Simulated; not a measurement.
A first try at relaxations under a series of pressures of SrN2, space group I4/mmm, using the program through its Python package.

Script `run_compress.py`:
```python
'''Cell of SrN2 under pressure.'''

import logging
import sys
import warnings

import dft as az
from ase import Atoms
import numpy as np
import pandas as pd

logging.basicConfig(stream=sys.stdout, format='[%(levelname)s] %(message)s')
log = logging.getLogger('dft_job')
log.setLevel(logging.INFO)

def edges_and_angles(cell):
    cell = np.asarray(cell)
    a, b, c = np.linalg.norm(cell, axis=1)
    cosines = cell[1] @ cell[2] / (b * c), cell[0] @ cell[2] / (a * c), cell[0] @ cell[1] / (a * b)
    return (a, b, c, *np.degrees(np.arccos(cosines)))

warnings.simplefilter('ignore', az.DeckWarning)

atoms = Atoms(
    ['Sr', 'N', 'N'],
    scaled_positions=[
        (0.0, 0.0, 0.0),
        (0.4024, 0.4024, 0.0),
        (0.5976, 0.5976, 0.0),
    ],
    cell=[
        (-1.90595, 1.90595, 3.1413),
        (1.90595, -1.90595, 3.1413),
        (1.90595, 1.90595, -3.1413),
    ],
    pbc=True,
)
cell = az.Crystal.from_ase(atoms)

job = (
    cell.calculation()
    .kpoints(8, 8, 8)
    .scf(tolerance=1e-10)
    .functional('lda')
    .occupations('Fixed')
    .basis(510)
)

# H = F + PV, with 1 GPa A^3 = 1/160.21766 eV
rows = []
for pressure in [-2, 0, 2, 5, 10]:
    out = job.relax(cell=True, pressure=pressure).run()
    cell = out.lattice.cell_ang
    n_atoms = len(out.lattice.sites)
    volume = abs(np.linalg.det(cell)) / n_atoms
    enthalpy = out.report['free_energy_ev'] / n_atoms + pressure * volume / 160.21766
    rows.append((pressure, volume, enthalpy, *edges_and_angles(cell)))
    log.info(f'{pressure} GPa done: {volume:.4f} A^3/atom')

table = pd.DataFrame(rows, columns=['P_GPa', 'V_A3_atom', 'H_eV_atom', 'a', 'b', 'c', 'alpha', 'beta', 'gamma'])
print(table.round(4).to_string(index=False))
p, v = np.array([row[0] for row in rows], float), np.array([row[1] for row in rows])
print('mean bulk modulus between rows (GPa):', np.round(-np.diff(p) / np.diff(np.log(v)), 1))
```

Output of `python run_compress.py`:
```text
RunWarning: iter 1: σ=0 fill of 10 bands saw a band overlap (occupied 10.3293 eV > unoccupied 8.5022 eV) — on an unconverged iterate often a transient of an unconverged empty band; one that stands at the close is told there (band_overlap_at_count); if the run fails to converge, the spectrum is likely genuinely [...]
RunWarning: eigensolver did not converge (k=0): 1 band(s) unlocked after 2 sweeps at occupation × residual norm < 2.11e-7 eV (lowest unlocked band 9, counted from 0, weighed at 2.000 electrons; max residual 5.70e-7 eV among the unlocked bands, 5.70e-7 eV over every band, not weighted by occupation); it also stands for [...]
RunWarning: a fill by count may have filled part of one level: at k-index 24 the highest filled band, 8.934460 eV, and the lowest empty band, 8.934460 eV, stand 3.553e-15 eV apart, within the solve's uncertainty, 1.000e-5 eV. If they are one level, whatever splits it, however little, can move the result. A smearing [...]
RunWarning: the bands overlap at the fill by count (10 filled at each k-point of a channel): the highest filled level, 10.489073 eV at k-index 57, stands 1.9231 eV over the lowest empty one, 8.565978 eV at k-index 0, so that a fill of the lowest levels lies lower and no gap is reported. A metal, or a carrier in a [...]
[INFO] -2 GPa done: 14.7942 A^3/atom
[INFO] 0 GPa done: 14.4169 A^3/atom
[INFO] 2 GPa done: 14.0887 A^3/atom
[INFO] 5 GPa done: 13.6673 A^3/atom
RunWarning: this SCF's forces and stress, whichever it reports, may be less accurate than they should be. Ahead of them the orbitals were solved, by the loop's own last solve, its closing phase or the close (the residual-converged pass), until each band's occupation times the norm of its residual had passed under [...]
[INFO] 10 GPa done: 13.0932 A^3/atom
 P_GPa  V_A3_atom  H_eV_atom      a      b      c    alpha     beta   gamma
    -2    14.7942 -1398.0985 4.0988 4.0988 4.0988 125.1013 125.1013 81.3703
     0    14.4169 -1397.9162 4.0688 4.0688 4.0688 125.2795 125.2795 81.0756
     2    14.0887 -1397.7384 4.0422 4.0422 4.0422 125.4363 125.4363 80.8166
     5    13.6673 -1397.4786 4.0068 4.0068 4.0068 125.6186 125.6186 80.5158
    10    13.0932 -1397.0614 3.9570 3.9570 3.9570 125.8638 125.8638 80.1121
mean bulk modulus between rows (GPa): [ 77.4  86.8  98.8 116.5]
```
(Warnings from the package without file and line, shortened, repeats left out.)

No error stopped it. What is wrong with the input all the same?

The fault: fixed occupations, though the bands overlap at this level of theory. Mended:

```diff
--- before
+++ after
@@ -44,3 +44,3 @@
     .functional('lda')
-    .occupations('Fixed')
+    .occupations('fermi_dirac', width=0.05)
     .basis(510)
```

The mended script runs so:

`python run_compress.py` gives:
```text
[INFO] -2 GPa done: 14.5084 A^3/atom
[INFO] 0 GPa done: 14.1533 A^3/atom
[INFO] 2 GPa done: 13.8441 A^3/atom
[INFO] 5 GPa done: 13.4442 A^3/atom
[INFO] 10 GPa done: 12.8962 A^3/atom
 P_GPa  V_A3_atom  H_eV_atom      a      b      c    alpha     beta   gamma
    -2    14.5084 -1398.1986 4.0743 4.0743 4.0743 125.1722 125.1722 81.2530
     0    14.1533 -1398.0198 4.0459 4.0459 4.0459 125.3491 125.3491 80.9607
     2    13.8441 -1397.8451 4.0204 4.0204 4.0204 125.4956 125.4956 80.7188
     5    13.4442 -1397.5897 3.9868 3.9868 3.9868 125.6835 125.6835 80.4089
    10    12.8962 -1397.1790 3.9390 3.9390 3.9390 125.9299 125.9299 80.0034
mean bulk modulus between rows (GPa): [ 80.7  90.6 102.3 120.2]
```

What to keep in mind:
- Total energies depend on the potentials; only differences at equal settings carry meaning.
- At a fixed pressure a relaxation lowers the enthalpy F + PV, while F alone can rise.
- The mesh is modest for a metal, so energies can be off by several to tens of meV an atom and pressures by half a GPa or more; differences at equal mesh fare better.
- Edges and angles are those of the cell as typed, here a primitive one, not of the conventional cell.
- The starting cell is as deposited in a crystallographic database; the results hold for this polymorph, which needn't be the stable one.
- Symmetry holds the cell in this phase, whether or not it is the stable one at each pressure.
- The whole script took 2.1 min on 1 thread of Intel(R) Xeon(R) Platinum 8259CL CPU @ 2.50GHz (Skylake/Cascade Lake), with other jobs on the host, peak memory 0.51 GiB.
